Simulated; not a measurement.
# Ni2Ge: moving one atom along a line

The task, for Ni2Ge: measure how stiffly atom 3 (Ni) is held.

Program: an electronic-structure code. Level of theory: DFT PBEsol, scalar-relativistic, plane waves, PAW. These are calculated values, not measurements.

1 further run of the same task is left out (set aside as unsound or not needed).

## 1. The system as given

Symmetry: P6_3/mmc, No. 194, hexagonal system. Conventional cell: a = 3.972 Å, b = 3.972 Å, c = 5.014 Å, α = 90.00°, β = 90.00°, γ = 120.00°. Around Ni (site symmetry -6m2) lie 5 Ge at 2.29 to 2.51 Å and 6 Ni at 2.61 Å. Ni (site symmetry -3m) is surrounded by 8 Ni at 2.51 to 2.61 Å and 6 Ge at 2.61 Å. Ge (site symmetry -6m2) is surrounded by 11 Ni at 2.29 to 2.61 Å.

Coordinates:

```cif
data_structure
_symmetry_space_group_name_H-M 'P6_3/mmc'
_symmetry_Int_Tables_number 194
_cell_length_a 3.9720
_cell_length_b 3.9720
_cell_length_c 5.0141
_cell_angle_alpha 90.000
_cell_angle_beta 90.000
_cell_angle_gamma 120.000
_cell_volume 68.51
loop_
_atom_site_label
_atom_site_type_symbol
_atom_site_symmetry_multiplicity
_atom_site_Wyckoff_symbol
_atom_site_fract_x
_atom_site_fract_y
_atom_site_fract_z
_atom_site_occupancy
Ni1 Ni 2 d 0.66667 0.33333 0.25000 1
Ni2 Ni 2 a 0.00000 0.00000 0.00000 1
Ge1 Ge 2 c 0.66667 0.33333 0.75000 1
```

It goes back to an entry of the Materials Project, which need not be the stable form.

This cell was relaxed beforehand with the same method: volume 11.42 Å³/atom, gap on the mesh none (metal).

## 2. Zero of energy

The reference gives a free energy of -31728.9088 eV, pressure 0.04 GPa, largest force 0.000 eV/Å and gap on the mesh none (metal). It was computed beforehand with the settings of the runs below.

## 3. Setting up moving one atom along a line

Atom 3 (Ni) is moved by x along the Cartesian unit vector (0.000, 0.000, -1.000); the cell and all other atoms stay fixed. Forces below are components along that vector, summed over the moved atoms. In a periodic cell its images move with it.

## 4. Point x = -0.100 Å

The input, input.yaml:

```yaml
crystal:
  lattice:
    - [3.9719628427, 0.0, 0.0]
    - [-1.9859814213, 3.4398207247, 0.0]
    - [0.0, 0.0, 5.0140594338]
  atoms:
    - { symbol: Ni, position: [0.6666666667, 0.3333333333, 0.25] }
    - { symbol: Ni, position: [0.3333333333, 0.6666666667, 0.75] }
    - { symbol: Ni, position: [0.0, 0.0, 0.01994392] }
    - { symbol: Ni, position: [0.0, 0.0, 0.5] }
    - { symbol: Ge, position: [0.6666666667, 0.3333333333, 0.75] }
    - { symbol: Ge, position: [0.3333333333, 0.6666666667, 0.25] }
basis:
  ecutwfc: 420
kpoints:
  mp_grid: { grid: [12, 12, 10] }
hamiltonian:
  xc: pbesol
scf:
  occupations: { method: gaussian, width: 0.15 }
output:
  forces: true
  stress: true
  eigenvalues: true
```

Command:

```console
$ dft run input.yaml --threads 1 --pin off --max-ram 2560MiB --backend cpu --events-out ev --progress --plain --runs-dir out
```

Standard output, shortened:

```text
Warning: RAYON_NUM_THREADS=1 ignored (pool sized by the plan → 1); use --threads N
[...]
Pseudopotentials: kind: paw
Pseudopotential: Ni, paw, valence charge 18, recommended cutoff 420 eV (normal), Ni.paw
Pseudopotential: Ge, paw, valence charge 14, recommended cutoff 420 eV (normal), Ge.paw
Functional definition: PBEsol
[...]
Crystal: 6 atoms, lattice volume = 68.506 Å³
Basis set: ecut = 420 eV, 1385 PW (Γ), exchange–correlation on 54×54×72 points (8 copies of the dense FFT grid, shifted against one another)
Bands: 60, of which v1, the nominal top of the filled ones, is band 50 counted from 1 (49 counted from 0)
Symmetry: 6 space group operations
Space group: P3m1 (ITA 156), of the structure as read, at distance tolerance 4.1e-5 Å
k-points: 162 of 1440 (time reversal used)
[...]
SCF iter   1: F=—  HF=-31728.890419 eV  |F-HF|=—  |Δ(HF+E_count)|=         —  Δρ=2.27e-2  dr2=2.03e-1  ethr=1.77e-3  ⟨swp⟩=5.4  Hψ=30141  notcnv=0  defer=108
[...]
SCF iter   8: F=-31728.859965 eV  HF=-31728.859965 eV  |F-HF|=2.20e-8  |Δ(HF+E_count)|=   5.94e-8  Δρ=6.11e-6  dr2=2.46e-8  ethr=1.00e-10  ⟨swp⟩=8.6  Hψ=41067  notcnv=0
[...]
SCF converged after 8 iterations
Free energy (F): -31728.859965 eV
[...]
E sigma→0 (E₀):  -31728.838620 eV
Entropy (-TS):   -0.042690 eV (-7.115 meV/atom)
Fermi energy:    18.241913 eV
[...]
--- Forces (eV/Å), atoms counted from 1 ---
  atom   1  Ni    -0.00000000     0.00000000     0.13756180
  atom   2  Ni     0.00000000    -0.00000000     0.11354603
  atom   3  Ni    -0.00000000     0.00000000    -0.98493920
  atom   4  Ni     0.00000000    -0.00000000     0.62084216
  atom   5  Ge    -0.00000000     0.00000000     0.05232894
  atom   6  Ge     0.00000000    -0.00000000     0.06066071
[...]
--- Stress (GPa, compression-positive) ---
        0.343125       0.000000       0.000000
        0.000000       0.343125      -0.000000
        0.000000      -0.000000       0.766942
  P = ⅓ Tr σ = 0.4844 GPa (4.844 kbar)
--- Band table (eV; the first three rows and the last of 162) ---
[...]
```

It took 48 s on 1 thread of Intel Xeon Platinum 8375C at 2.90GHz (Ice Lake), shared host; peak memory 0.75 GiB.

## 5. x = 0.080 Å

Edit input.yaml of step 4 so:

```diff
@@ -8,3 +8,3 @@
     - { symbol: Ni, position: [0.3333333333, 0.6666666667, 0.75] }
-    - { symbol: Ni, position: [0.0, 0.0, 0.01994392] }
+    - { symbol: Ni, position: [0.0, 0.0, -0.015955136] }
     - { symbol: Ni, position: [0.0, 0.0, 0.5] }
```

Command:

```console
$ dft run input.yaml --threads 1 --pin off --max-ram 2560MiB --backend cpu --events-out ev --progress --plain --runs-dir out
```

Standard output, shortened:

```text
Warning: RAYON_NUM_THREADS=1 ignored (pool sized by the plan → 1); use --threads N
[...]
[... 4 set-up lines as earlier in the session ...]
[...]
Crystal: 6 atoms, lattice volume = 68.506 Å³
Basis set: ecut = 420 eV, 1385 PW (Γ), exchange–correlation on 54×54×72 points (8 copies of the dense FFT grid, shifted against one another)
Bands: 60, of which v1, the nominal top of the filled ones, is band 50 counted from 1 (49 counted from 0)
[... 2 set-up lines as earlier in the session ...]
k-points: 162 of 1440 (time reversal used)
[...]
SCF iter   1: F=—  HF=-31728.908197 eV  |F-HF|=—  |Δ(HF+E_count)|=         —  Δρ=2.27e-2  dr2=2.04e-1  ethr=1.77e-3  ⟨swp⟩=5.4  Hψ=30152  notcnv=0  defer=106
[...]
SCF iter   8: F=-31728.877646 eV  HF=-31728.877646 eV  |F-HF|=2.14e-8  |Δ(HF+E_count)|=   5.65e-8  Δρ=6.17e-6  dr2=2.46e-8  ethr=1.00e-10  ⟨swp⟩=8.6  Hψ=41060  notcnv=0
[...]
SCF converged after 8 iterations
Free energy (F): -31728.877646 eV
[...]
E sigma→0 (E₀):  -31728.856294 eV
Entropy (-TS):   -0.042704 eV (-7.117 meV/atom)
Fermi energy:    18.241588 eV
[...]
--- Forces (eV/Å), atoms counted from 1 ---
  atom   1  Ni     0.00000000     0.00000000    -0.09309462
  atom   2  Ni     0.00000000    -0.00000000    -0.10851431
  atom   3  Ni     0.00000000    -0.00000000     0.78369971
  atom   4  Ni    -0.00000000     0.00000000    -0.49171122
  atom   5  Ge    -0.00000000     0.00000000    -0.04787949
  atom   6  Ge     0.00000000    -0.00000000    -0.04250017
[...]
--- Stress (GPa, compression-positive) ---
        0.230608       0.000000       0.000000
        0.000000       0.230608      -0.000000
        0.000000      -0.000000       0.514978
  P = ⅓ Tr σ = 0.3254 GPa (3.254 kbar)
--- Band table (eV; the first three rows and the last of 162) ---
[...]
```

It took 49 s on 1 thread of Intel Xeon Platinum 8375C at 2.90GHz (Ice Lake), shared host; peak memory 0.75 GiB.

## 6. Point x = -0.060 Å

Edit input.yaml of step 5 so:

```diff
@@ -8,3 +8,3 @@
     - { symbol: Ni, position: [0.3333333333, 0.6666666667, 0.75] }
-    - { symbol: Ni, position: [0.0, 0.0, -0.015955136] }
+    - { symbol: Ni, position: [0.0, 0.0, 0.011966352] }
     - { symbol: Ni, position: [0.0, 0.0, 0.5] }
```

Command:

```console
$ dft run input.yaml --threads 1 --pin off --max-ram 2560MiB --backend cpu --events-out ev --progress --plain --runs-dir out
```

Standard output, shortened:

```text
Warning: RAYON_NUM_THREADS=1 ignored (pool sized by the plan → 1); use --threads N
[...]
[... 4 set-up lines as earlier in the session ...]
[...]
Crystal: 6 atoms, lattice volume = 68.506 Å³
Basis set: ecut = 420 eV, 1385 PW (Γ), exchange–correlation on 54×54×72 points (8 copies of the dense FFT grid, shifted against one another)
Bands: 60, of which v1, the nominal top of the filled ones, is band 50 counted from 1 (49 counted from 0)
[... 2 set-up lines as earlier in the session ...]
k-points: 162 of 1440 (time reversal used)
[...]
SCF iter   1: F=—  HF=-31728.922002 eV  |F-HF|=—  |Δ(HF+E_count)|=         —  Δρ=2.28e-2  dr2=2.04e-1  ethr=1.77e-3  ⟨swp⟩=5.4  Hψ=30158  notcnv=0  defer=111
[...]
SCF iter   8: F=-31728.891331 eV  HF=-31728.891331 eV  |F-HF|=2.14e-8  |Δ(HF+E_count)|=   5.62e-8  Δρ=6.17e-6  dr2=2.47e-8  ethr=1.00e-10  ⟨swp⟩=8.6  Hψ=40994  notcnv=0
[...]
SCF converged after 8 iterations
Free energy (F): -31728.891331 eV
[...]
E sigma→0 (E₀):  -31728.869973 eV
Entropy (-TS):   -0.042716 eV (-7.119 meV/atom)
Fermi energy:    18.241331 eV
[...]
--- Forces (eV/Å), atoms counted from 1 ---
  atom   1  Ni     0.00000000     0.00000000     0.08016086
  atom   2  Ni     0.00000000    -0.00000000     0.07146548
  atom   3  Ni    -0.00000000     0.00000000    -0.58529590
  atom   4  Ni     0.00000000    -0.00000000     0.36589579
  atom   5  Ge     0.00000000     0.00000000     0.03236352
  atom   6  Ge     0.00000000    -0.00000000     0.03541004
[...]
--- Stress (GPa, compression-positive) ---
        0.143161       0.000000       0.000000
        0.000000       0.143161      -0.000000
        0.000000      -0.000000       0.319634
  P = ⅓ Tr σ = 0.2020 GPa (2.020 kbar)
--- Band table (eV; the first three rows and the last of 162) ---
[...]
```

It took 50 s on 1 thread of Intel Xeon Platinum 8375C at 2.90GHz (Ice Lake), shared host; peak memory 0.75 GiB.

## 7. The same system, input altered

Edit input.yaml of step 6 so:

```diff
@@ -19,6 +19,7 @@
 scf:
-  occupations: { method: gaussian, width: 0.15 }
+  occupations: { method: fixed }
+  max_iter: 100
 output:
   forces: true
+  eigenvalues: true
   stress: true
-  eigenvalues: true
```

Command:

```console
$ dft run input.yaml --threads 1 --pin off --max-ram 2560MiB --backend cpu --events-out ev --progress --plain --runs-dir out
```

Standard output, shortened:

```text
Warning: RAYON_NUM_THREADS=1 ignored (pool sized by the plan → 1); use --threads N
[...]
[... 4 set-up lines as earlier in the session ...]
[...]
Crystal: 6 atoms, lattice volume = 68.506 Å³
Basis set: ecut = 420 eV, 1385 PW (Γ), exchange–correlation on 54×54×72 points (8 copies of the dense FFT grid, shifted against one another)
Bands: 60, of which v1, the nominal top of the filled ones, is band 50 counted from 1 (49 counted from 0)
[... 2 set-up lines as earlier in the session ...]
k-points: 162 of 1440 (time reversal used)
[...]
SCF iter   1: F=—  HF=-31728.158187 eV  |F-HF|=—  |Δ(HF+E_count)|=         —  Δρ=3.40e-2  dr2=4.59e-1  ethr=1.77e-3  ⟨swp⟩=4.1  Hψ=26452  notcnv=0  defer=1097
[...]
SCF iter  14: F=-31728.081929 eV  HF=-31728.081929 eV  |F-HF|=1.01e-8  |Δ(HF+E_count)|=   1.61e-8  Δρ=5.24e-6  dr2=1.17e-8  ethr=1.00e-10  ⟨swp⟩=9.6  Hψ=41353  notcnv=0
[...]
SCF converged after 14 iterations
Free energy (F): -31728.081929 eV
[...]
E sigma→0 (E₀):  -31728.081929 eV
Fermi energy:    20.530675 eV
[...]
--- Forces (eV/Å), atoms counted from 1 ---
  atom   1  Ni     0.00000000     0.00000000     0.10727105
  atom   2  Ni     0.00000000    -0.00000000     0.10579911
  atom   3  Ni    -0.00000000     0.00000000    -0.60055368
  atom   4  Ni     0.00000000    -0.00000000     0.31400368
  atom   5  Ge    -0.00000000     0.00000000     0.03547658
  atom   6  Ge     0.00000000    -0.00000000     0.03800454
[...]
--- Stress (GPa, compression-positive) ---
        4.208888       0.000000       0.000000
        0.000000       4.208888      -0.000000
        0.000000      -0.000000       2.255991
  P = ⅓ Tr σ = 3.5579 GPa (35.579 kbar)
--- Band table (eV; the first three rows and the last of 162) ---
[...]
```

Run time: 75 s. Hardware: 1 thread of Intel Xeon Platinum 8375C at 2.90GHz (Ice Lake), shared host; peak memory 0.74 GiB.

## 8. Checking the result

This run ends as converged, with warnings (band overlap at count, metallic iterate). That alone doesn't make the input a sound one.

Look at the input: scf.occupations.method is fixed; scf.occupations.width is missing. The risk: fixed occupations where they can't hold. It still converged here, which does not make the setting sound.

The way back: set scf.occupations.method to gaussian and scf.occupations.width to 0.15.

```csv
run,ending,energy change,pressure (GPa),gap (eV),force (eV/Å),cycles,time
step 6,converged,0,0.2,0.00,0.59,8,50 s
altered,converged,+131.3 meV/atom (σ→0),3.6,0.00,0.60,14,75 s
```

Changing the smearing moves the energy by +131.3 meV/atom (σ→0 values), and the pressure goes from 0.2 to 3.6 GPa. Cost: 14 SCF cycles against 8, 75 s against 50 s.

## 9. At x = 0.040 Å

Edit input.yaml of step 6 so:

```diff
@@ -8,3 +8,3 @@
     - { symbol: Ni, position: [0.3333333333, 0.6666666667, 0.75] }
-    - { symbol: Ni, position: [0.0, 0.0, 0.011966352] }
+    - { symbol: Ni, position: [0.0, 0.0, -0.007977568] }
     - { symbol: Ni, position: [0.0, 0.0, 0.5] }
```

Command:

```console
$ dft run input.yaml --threads 1 --pin off --max-ram 2560MiB --backend cpu --events-out ev --progress --plain --runs-dir out
```

Standard output, shortened:

```text
Warning: RAYON_NUM_THREADS=1 ignored (pool sized by the plan → 1); use --threads N
[...]
[... 4 set-up lines as earlier in the session ...]
[...]
Crystal: 6 atoms, lattice volume = 68.506 Å³
Basis set: ecut = 420 eV, 1385 PW (Γ), exchange–correlation on 54×54×72 points (8 copies of the dense FFT grid, shifted against one another)
Bands: 60, of which v1, the nominal top of the filled ones, is band 50 counted from 1 (49 counted from 0)
[... 2 set-up lines as earlier in the session ...]
k-points: 162 of 1440 (time reversal used)
[...]
SCF iter   1: F=—  HF=-31728.931828 eV  |F-HF|=—  |Δ(HF+E_count)|=         —  Δρ=2.28e-2  dr2=2.05e-1  ethr=1.77e-3  ⟨swp⟩=5.4  Hψ=30152  notcnv=0  defer=111
[...]
SCF iter   8: F=-31728.901071 eV  HF=-31728.901072 eV  |F-HF|=2.15e-8  |Δ(HF+E_count)|=   5.60e-8  Δρ=6.18e-6  dr2=2.48e-8  ethr=1.00e-10  ⟨swp⟩=8.6  Hψ=40989  notcnv=0
[...]
SCF converged after 8 iterations
Free energy (F): -31728.901071 eV
[...]
E sigma→0 (E₀):  -31728.879709 eV
Entropy (-TS):   -0.042725 eV (-7.121 meV/atom)
Fermi energy:    18.241147 eV
[...]
--- Forces (eV/Å), atoms counted from 1 ---
  atom   1  Ni    -0.00000000     0.00000000    -0.04870592
  atom   2  Ni     0.00000000    -0.00000000    -0.05257734
  atom   3  Ni     0.00000000    -0.00000000     0.38901676
  atom   4  Ni    -0.00000000     0.00000000    -0.24255767
  atom   5  Ge    -0.00000000     0.00000000    -0.02326808
  atom   6  Ge    -0.00000000    -0.00000000    -0.02190752
[...]
--- Stress (GPa, compression-positive) ---
        0.080709       0.000000       0.000000
        0.000000       0.080709      -0.000000
        0.000000      -0.000000       0.180413
  P = ⅓ Tr σ = 0.1139 GPa (1.139 kbar)
--- Band table (eV; the first three rows and the last of 162) ---
[...]
```

Run time: 44 s. Hardware: 1 thread of Intel Xeon Platinum 8375C at 2.90GHz (Ice Lake), shared host; peak memory 0.76 GiB.

## 10. Results of the scan

Collected from the runs (energy zero: the undisturbed cell):

```csv
x (Å),ΔE (meV/cell),force on the moved atoms (eV/Å),pressure (GPa)
-0.100,48.9,0.985,0.5
-0.060,17.5,0.585,0.2
0.000,0.0,0.000,0.0
0.040,7.8,-0.389,0.1
0.080,31.2,-0.784,0.3
```

## 11. Summary of results

| quantity | value |
| --- | --- |
| force constant along x, from the points at -0.060, 0 and 0.040 Å | 9.74 eV/Å² |
| step 7, run with occupations.method fixed, width left out (against step 6) | converged, 14 SCF cycles; not a sound result |

**Reading.** The restoring force grows by 9.74 eV/Å per Å near the site; for the mass of Ni against a rigid frame that is a vibration of about 212 cm⁻¹. No sampled point lies below the undisturbed cell. Spin polarisation is off in the runs that give these values; a magnetic solution could lie lower.
